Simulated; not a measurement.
MnTlCl₃: a run of the program with trial settings.

```yaml
crystal:
  lattice:
    - [5.069273, 0.0, 0.0]
    - [0.0, 5.069273, 0.0]
    - [0.0, 0.0, 5.069273]
  atoms:
    - { symbol: Mn, position: [0.5, 0.5, 0.5], spin: 4.83 }
    - { symbol: Tl, position: [0.0, 0.0, 0.0] }
    - { symbol: Cl, position: [0.0, 0.5, 0.5] }
    - { symbol: Cl, position: [0.5, 0.5, 0.0] }
    - { symbol: Cl, position: [0.5, 0.0, 0.5] }
basis:
  ecutwfc: 420
kpoints:
  mp_grid: { grid: [2, 2, 2] }
hamiltonian:
  xc: blyp
scf:
  occupations: { method: gaussian, width: 0.1 }
  lower_state_search: "off"
  mixing: { beta: 0.98, ndim: 6 }
  max_iter: 63
output:
  forces: true
  stress: true
  eigenvalues: true
  populations: true
magnetization:
  spin_polarized: true
```

Command:

```bash
dft run input.yaml --threads 1 --pin off --max-ram 1331MiB --backend cpu --events-out ev --progress --plain --runs-dir out
```

Output, shortened (HF is the Harris–Foulkes energy, dr2 the density residual in eV):

```text
Pseudopotential: Mn, paw, valence charge 15, recommended cutoff 420 eV (normal)
Pseudopotential: Tl, paw, valence charge 13, recommended cutoff 420 eV (normal)
Pseudopotential: Cl, paw, valence charge 7, recommended cutoff 420 eV (normal)
Crystal: 5 atoms, lattice volume = 130.268 Å³
Basis set: ecut = 420 eV, 2517 PW (Γ), exchange–correlation on 72×72×72 points (8 copies of the dense FFT grid, shifted against one another)
Bands: 33, of which v1, the nominal top of the filled ones, is band 25 counted from 1 (24 counted from 0)
Symmetry: 48 space group operations
Space group: Pm-3m (ITA 221), of the structure as read, at distance tolerance 5.1e-5 Å
k-points: 4 of 8
PAW frozen core: Mn, regenerated for the run's functional, and the local potential with it (the file was generated under x = pbe(κ = 0.804, μ = 0.2195), c = pbe(β = 0.0667))
PAW frozen core: Tl, regenerated for the run's functional, and the local potential with it (the file was generated under x = pbe(κ = 0.804, μ = 0.2195), c = pbe(β = 0.0667))
PAW frozen core: Cl, regenerated for the run's functional, and the local potential with it (the file was generated under x = pbe(κ = 0.804, μ = 0.2195), c = pbe(β = 0.0667))
Initial density: superposition of atomic densities
Starting moments: Σ|m| = 4.83 μB on 1 of 5 sites
SCF iter   1: HF=-18646.165084 eV  Δρ=2.65e-1 (↑5.56e-2 ↓2.65e-1) dr2=1.60e2  dr2_m=1.47e1  M=1.704 μB ∫|m|=1.805 μB
spin=Collinear: Resta preconditioning applied to the charge; magnetization (m = ρ↑ − ρ↓) channel mixes plain (no charge-response kernel on spin).
SCF iter   2: HF=-18828.925363 eV  Δρ=4.57e-1 (↑4.57e-1 ↓1.86e-1) dr2=5.79e2  dr2_m=2.37e1  M=0.099 μB ∫|m|=0.275 μB
SCF iter   3: HF=-18648.481946 eV  Δρ=2.44e-1 (↑2.44e-1 ↓5.26e-2) dr2=1.43e2  dr2_m=1.23e1  M=2.659 μB ∫|m|=2.678 μB
SCF iter   4: HF=-18836.347598 eV  Δρ=4.15e-1 (↑3.24e-1 ↓4.15e-1) dr2=7.14e2  dr2_m=2.67e0  M=0.768 μB ∫|m|=0.774 μB  recentre
   ...
SCF iter  18: F=-18637.403097 eV  HF=-18637.403097 eV  Δρ=3.10e-6 (↑3.10e-6 ↓1.59e-6) dr2=1.60e-8  dr2_m=9.99e-10  M=5.000 μB ∫|m|=5.001 μB
SCF iter  19: F=-18637.403097 eV  HF=-18637.403097 eV  Δρ=1.24e-6 (↑1.24e-6 ↓4.93e-7) dr2=2.90e-9  dr2_m=2.49e-10  M=5.000 μB ∫|m|=5.001 μB
SCF iter  20: F=-18637.403097 eV  HF=-18637.403097 eV  Δρ=2.31e-6 (↑2.31e-6 ↓1.25e-6) dr2=1.33e-8  dr2_m=4.38e-10  M=5.000 μB ∫|m|=5.001 μB
SCF 1 converged in 20 iterations: F = -18637.403097 eV  dr2 = 1.33e-8
SCF converged after 20 iterations
an eigenvalue changed by more than its tolerance at an iteration that met the thresholds in force, so the SCF went on 2 times, its first undamped step at iteration 19: the last check found none over its tolerance
Magnetization: 5.0000 μB (27.0000 up, 22.0000 down)
Absolute magnetization: 5.0005 μB (∫|ρ↑−ρ↓|, with the PAW one-centre terms)
Per-site moments (μB) at R_I (Å): [(4.3922, 1.04553755625), (0.0014, 1.4786), (0.0832, 1.04553755625), (0.0832, 1.04553755625), (0.0832, 1.04553755625)]
Free energy (F): -18637.403097 eV
E sigma→0 (E₀):  -18637.403097 eV
Fermi energy:    6.318177 eV
--- Forces (eV/Å), atoms counted from 1 ---
  atom   1  Mn    -0.00000000     0.00000000     0.00000000
  atom   2  Tl     0.00000000    -0.00000000    -0.00000000
  atom   3  Cl    -0.00000000     0.00000000     0.00000000
  atom   4  Cl     0.00000000     0.00000000     0.00000000
  atom   5  Cl     0.00000000    -0.00000000     0.00000000
--- Stress (GPa, compression-positive) ---
        2.546881      -0.000000       0.000000
       -0.000000       2.546881       0.000000
        0.000000       0.000000       2.546881
  P = ⅓ Tr σ = 2.5469 GPa (25.469 kbar)
```

The inputs are trials, many of them unsound on purpose. Their numbers show the effect of the settings and aren't properties of the material. Forces of this functional on these PAW sets can be off by 10 %.

Wall time of the runs with 5 atoms in the input: BLYP single point, 14 s; PBE single point, 18 s. They ran on one thread (processor not recorded). Each time covers all that its run computed. The program was a development build.
